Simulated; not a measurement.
TaSe2 under changes of volume

One of the cells (23.469 Å³/atom); the others are scaled copies at fixed shape and fractional positions:

```
Ta Se
1.0
     3.50985    0.00000    0.00000
    -1.75492    3.03962    0.00000
     0.00000    0.00000    6.59960
Ta Se
1 2
Direct
  0.00000 0.00000 0.00000
  0.33333 0.66667 0.24661
  0.66667 0.33333 0.75339
```

The cell is a database's computed one.

* Program: an electronic-structure code
* Functional: RPBE
* Potentials or basis: built-in PAW earlier set
* Cutoff: 580 eV (not typed: the program's choice for these potentials)
* k mesh: 9 × 9 × 4
* Occupations: gaussian, width 0.05 eV
* Spin: no spin polarisation
* Hubbard terms: Ta d U = 2 eV

```tsv
volume (Å³/atom)	energy over the lowest point (meV/atom)	pressure (GPa)	largest force (eV/Å)
22.061	58.34	9.8	1.243
22.531	33.49	7.2	0.897
23.000	?	?	?
23.469	4.99	2.7	0.279
23.939	0.00	0.7	0.003
24.408	0.41	-1.0	0.253
24.878	5.71	-2.6	0.490
```

Q: What does the run at 23.000 Å³/atom give?

A: Energy over the lowest point 15.94 meV/atom; pressure 4.8 GPa; largest force 0.576 eV/Å.

Worked out: A Birch-Murnaghan fit of order 3 (a polynomial in V^(-2/3)) to the other rows has its minimum at 24.13 Å³/atom with B0 = V·E''(V) = 91 GPa and B' = 4.1 at fixed shape and positions, which overstates the stiffness. It gives 15.95 meV/atom at 23.000 Å³/atom, against the run's 15.94, and -dE/dV = 4.8 GPa, against 4.8.

Energies are extrapolated to zero smearing.

Caveats: this functional lacks dispersion, which binds the layers, so the pressure and a relaxed spacing across them are unreliable; U without spin polarisation on a metal has little footing; the PAW data sets come from PBE, with cores solved anew for the run's functional, which leaves a small shift of forces and pressure; forces of over 1 eV/Å show positions far from the minimum, so gaps and moduli don't describe the material at rest (some runs).

Run times: 7 timed runs behind this (RPBE+U single point; inputs of 3 atoms) took 6.2 to 8.1 s of wall time each (median 7 s), on 2 threads of Arm Neoverse V2. Launch command: `dft run input.yaml --threads 2 --pin off --max-ram 5120MiB --backend cpu --events-out ev --progress --plain --runs-dir out`. The hosts were shared, so the times are rough. The program was a development build.
